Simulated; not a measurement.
**TeO2, one structure, two calculations**

Cell: an entry of the Crystallography Open Database (COD), ions relaxed with PBE at fixed cell.

```cif
data_TeO2
_symmetry_space_group_name_H-M 'P4_12_12'
_symmetry_Int_Tables_number 92
_cell_length_a 4.8082
_cell_length_b 4.8082
_cell_length_c 7.6120
_cell_angle_alpha 90.000
_cell_angle_beta 90.000
_cell_angle_gamma 90.000
loop_
_atom_site_label
_atom_site_type_symbol
_atom_site_symmetry_multiplicity
_atom_site_Wyckoff_symbol
_atom_site_fract_x
_atom_site_fract_y
_atom_site_fract_z
Te Te 4 a 0.0201 0.0201 0.0000
O O 8 b 0.1375 0.2531 0.1908
```

One atom of each set is listed.

First run. Method: Kohn–Sham DFT, PBE, plane waves and PAW, scalar-relativistic, 420 eV cutoff, Γ-centred 4×4×3 k-points, Fermi–Dirac smearing 0.02 eV.

| site | V_zz (10²¹ V/m²) | η |
| --- | --- | --- |
| Te | -42.6 | 0.32 |
| O | 12.25 | 0.49 |

Second run. The same atoms and settings, except that the functional is r2SCAN and the cutoff is 500 eV.

(1) Given the first result, estimate the second.

Answers

(1) 

| site | V_zz | η | change of V_zz |
| --- | --- | --- | --- |
| Te | -46.2 | 0.33 | -3.59 |
| O | 12.73 | 0.49 | +0.48 |

The largest change of V_zz is on Te, from -42.6 to -46.2. In per cent, |V_zz| changes by +8 on Te, +4 on O (all sites that start above 0.5).

Without spin–orbit coupling the gradients at and beside Te can be off by some per cent, at some sites by more.
For the second run: The largest force is 0.7 eV/Å, so the atoms aren't at the calculated equilibrium and relaxing them would move these values.

Time and hardware: of two timed runs behind this (inputs of 12 atoms), the shorter needed 26 s of wall time and the longer 33 s, on one thread of Intel Xeon Platinum 8375C (Ice Lake). Launch command: `dft run input.yaml --threads 1 --pin off --max-ram 2560MiB --backend cpu --events-out ev --progress --plain --runs-dir out`. The hosts were shared, so the times are rough. The program was a development build.
